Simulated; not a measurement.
The elements of this relaxed trial crystal are hidden behind letters.

```
lattice vectors (Å)
   1.9360   -3.1104    0.0000
   1.9360    3.1104    0.0000
   0.0000    0.0000    4.5106
fractional positions
X 0.5000 0.5000 0.5000
Z 0.0000 0.0000 0.0000
Q 0.3283 0.6717 0.0000
Q 0.6717 0.3283 0.0000
```

Level of theory: DFT PBE, scalar-relativistic, plane waves, PAW. The final run on the 4-atom cell used 420 eV, a Γ-centred 14×14×10 mesh, 0.10 eV smearing and collinear spin.

* Space group: Cmmm (No. 65)
* Conventional cell: a = 3.872 Å, b = 6.221 Å, c = 4.511 Å
* Volume per atom: 13.58 Å³
* Density: 3.14 g/cm³
* Energy over the elements: −1.30 eV/atom
* Gap on the 14×14×10 mesh of the 4-atom cell: 0 eV (a metal)
* Net moment per atom: 0.00 μB

Energies are uncorrected and count from the elements' standard states at the same level.

Q: X is an s-block element of period 3, Z is a d-block element of period 4 and Q is a p-block element of period 2. Which elements are they?

A: X = Na, Z = Ti, Q = O, so the formula is NaTiO2. Density times volume gives a mean mass of 3.14 × 13.58/1.6605 = 25.7 u per atom, and this set has 25.7 u. Na has 4 O at 2.50 Å and 4 Ti at 2.97 Å; around Ti lie 2 O at 2.04 Å, 4 O at 2.21 Å and 4 Na at 2.97 Å; around O lie 1 Ti at 2.04 Å, 3 O at 2.14–2.17 Å, 2 Ti at 2.21 Å and 2 Na at 2.50 Å. Other sets within the hints have nearly the same mass, so mass alone doesn't settle it; this one was computed.

In such compounds of Ti a zero gap at this level may well be an artefact, since no Hubbard U is applied. A structure relaxed within its symmetry needn't be a true minimum. Another cell of NaTiO2 relaxed alike, in R-3m (a Materials Project cell), lies 1.14 eV/atom lower, so this cell isn't the stable form at this level.

Wall times with 4 atoms in the input, where recorded: PBE single point, 22 s; PBE cell relaxation (3 runs), 2.5 to 23 min each. They ran on one thread of Arm Neoverse N1. Launch command: `dft run input.yaml --threads 1 --pin off --max-ram 2560MiB --backend cpu --events-out ev --progress --plain --runs-dir out`. Each time covers all that its run computed. The hosts were shared with other jobs. The program was a development build.
